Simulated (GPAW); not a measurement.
Write an ASE script for GPAW 26.7.0 that does the following.

* Task: relaxation of cell and atoms
* Functional: PBEsol
* Dispersion: D3(BJ)
* Potentials or basis: PAW data sets generated in the run's folder for this functional
* Cutoff: 600 eV
* Basis: pw
* k mesh: 7 × 7 × 5
* Occupations: fermi-dirac, width 0.05 eV
* Spin: no spin polarisation
* Maxiter: 150
* Optimizer: BFGS
* Fmax: 0.02 eV/Å
* Max steps: 60
* Convergence: density=1e-05 forces=0.0001

TiW:

```
CELL_PARAMETERS angstrom
1.59373 -2.25463 0.00000
1.59373 2.25463 0.00000
0.00000 0.00000 4.46812
ATOMIC_POSITIONS crystal
W 0.50000 0.50000 0.50000
Ti 0.00000 0.00000 0.00000
```

The cell comes from a database or a generator and needn't be the stable form of this composition.

These files were run (other wordings do the same):

run.py

```python
from ase import Atoms
from ase.calculators.mixing import SumCalculator
from ase.filters import FrechetCellFilter
from ase.io import write
from ase.optimize import BFGS
from dftd3.ase import DFTD3
from gpaw import GPAW, PW, setup_paths

setup_paths.insert(0, '.')

atoms = Atoms(['W', 'Ti'],
              cell=[[1.59372522, -2.2546343387, 0.0],
                    [1.59372522, 2.2546343387, 0.0],
                    [0.0, 0.0, 4.4681168022]],
              scaled_positions=[[0.5, 0.5, 0.5],
                                [0.0, 0.0, 0.0]],
              pbc=True)

calc = GPAW(mode=PW(600),
            xc='PBEsol',
            kpts={'size': (7, 7, 5), 'gamma': True},
            occupations={'name': 'fermi-dirac', 'width': 0.05},
            nbands=26,
            convergence={'density': 1e-05, 'forces': 0.0001},
            maxiter=150,
            txt='gpaw.txt')
atoms.calc = SumCalculator([calc, DFTD3(method='pbesol', damping='d3bj')])
opt = BFGS(FrechetCellFilter(atoms), trajectory='relax.traj', logfile='-')
done = opt.run(fmax=0.02, steps=60)
calc.write('gs.gpw')
write('result.traj', atoms)
print('Converged:', done)
print('Cell:', atoms.cell.cellpar().round(4))
print('Volume:', round(atoms.get_volume(), 4))
print(atoms.get_scaled_positions().round(5))
```

Potentials or basis: PAW data sets generated in the run's folder for this functional, pw.

The run is started by

```console
$ gpaw-setup -f PBEsol Ti W
$ OMP_NUM_THREADS=1 python run.py
```

It gave:

```
Relaxed volume                         : 15.07 Å³/atom
Relaxed cell                           : a = 2.715 Å, b = 2.715 Å, c = 4.382 Å, α = 90.00°, β = 90.00°, γ = 111.09°
Space group after relaxing (to 0.05 Å) : Cmmm (No. 65)
Energy gained by relaxing              : 36.9 meV/atom
Ionic steps                            : 8
Pressure after relaxing                : 0.0 GPa
Band gap on the k mesh                 : none (metal or under the smearing width)
Dispersion energy per atom             : -0.734 eV
```

Caveat: the real-space grid changes only in steps as the cell moves; pairwise dispersion overbinds metals, which lowers pressure and volume.

It took 2.1 min on 1 thread of Arm Neoverse V2, with other jobs on the host, peak memory 0.25 GiB.
